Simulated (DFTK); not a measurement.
RbH under changes of volume

One of the cells (27.503 Å³/atom); the others are scaled copies at fixed shape and fractional positions:

```
CELL_PARAMETERS angstrom
0.00000 3.01850 3.01850
3.01850 0.00000 3.01850
3.01850 3.01850 0.00000
ATOMIC_POSITIONS crystal
Rb 0.00000 0.00000 0.00000
H 0.50000 0.50000 0.50000
```

* Program: DFTK 0.8.2
* Functional: PBE
* Potentials or basis: dojo.nc.sr.pbe.v0_4_1.standard.upf (PBE)
* Cutoff: 980 eV
* k mesh: 8 × 8 × 8
* Occupations: fermi-dirac, width 0.05 eV
* Spin: no spin polarisation

```csv
volume (Å³/atom),energy over the lowest point (meV/atom),pressure (GPa),gap on the mesh (eV)
25.852,?,?,?
26.402,2.23,0.6,2.90
26.953,0.67,0.3,2.91
27.503,0.00,0.1,2.92
28.053,0.13,-0.2,2.93
28.603,0.99,-0.4,2.93
29.153,2.51,-0.5,2.93
```

Q: What does the run at 25.852 Å³/atom give?

A: Energy over the lowest point 4.77 meV/atom; pressure 0.9 GPa; gap on the mesh 2.89 eV.

Worked out: A Birch-Murnaghan fit of order 3 (a polynomial in V^(-2/3)) to the other rows has its minimum at 27.68 Å³/atom with B0 = V·E''(V) = 11.4 GPa and B' = 3.9. It gives 4.76 meV/atom at 25.852 Å³/atom, against the run's 4.77, and -dE/dV = 0.9 GPa, against 0.9. A straight line through the other rows of the gap, of slope 0.319 eV per unit of ln V (its deformation potential), extrapolates to 2.90 eV, against the run's 2.89.

Energies are extrapolated to zero smearing.

A mesh can miss the band edges. Spin-orbit coupling on Rb is left out.

Time and hardware: 7 timed runs behind this (PBE single point; inputs of 2 atoms) took 56 to 61 s of wall time each (median 58 s), on one thread of Intel Xeon Platinum 8259CL (Skylake/Cascade Lake). Launch command: `julia --threads=1 run.jl`. The hosts were shared with other jobs, which can slow a run.
